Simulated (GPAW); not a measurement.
Be:

```
Be
1.0
     2.28530    0.00000    0.00000
    -1.14265    1.97913    0.00000
     0.00000    0.00000    3.58420
Be
2
Direct
  0.66667 0.33333 0.75000
  0.33333 0.66667 0.25000
```

- Program: GPAW 26.7.0
- Task: relaxation of cell and atoms
- Functional: revPBE
- Dispersion: D4
- Potentials or basis: the program's PAW data sets (release 1.2.1) made for this functional
- Cutoff: 800 eV
- Basis: pw
- k mesh: 11 × 11 × 6
- Occupations: fermi-dirac, width 0.05 eV
- Spin: no spin polarisation

At the start: pressure -3.1 GPa; volume 8.11 Å³/atom.

Problem. How do energy, volume and symmetry change on relaxing?

Solution. Over 3 steps the energy falls by 2.2 meV/atom and the volume is 7.89 Å³/atom (-2.7 %); space group P6_3/mmc (No. 194, to 0.05 Å).

The path:
```csv
step,energy change (eV),largest force (eV/Å),pressure (GPa),volume (Å³)
1,0.0000,0.0000,-3.10,16.21
2,-0.0010,0.0000,-2.72,16.16
3,-0.0044,0.0000,0.09,15.78
```

Final structure:
```
Be
1.0
     2.26175    0.00000    0.00000
    -1.13088    1.95874    0.00000
     0.00000    0.00000    3.56159
Be
2
Direct
  0.66667 0.33333 0.75000
  0.33333 0.66667 0.25000
```

Caveat: the real-space grid changes only in steps as the cell moves; pairwise dispersion overbinds metals, which lowers pressure and volume.

The revPBE+D4 cell relaxation behind this (2 atoms in its input) took 32 s of wall time on one thread of Arm Neoverse V1. The host was shared with other jobs.
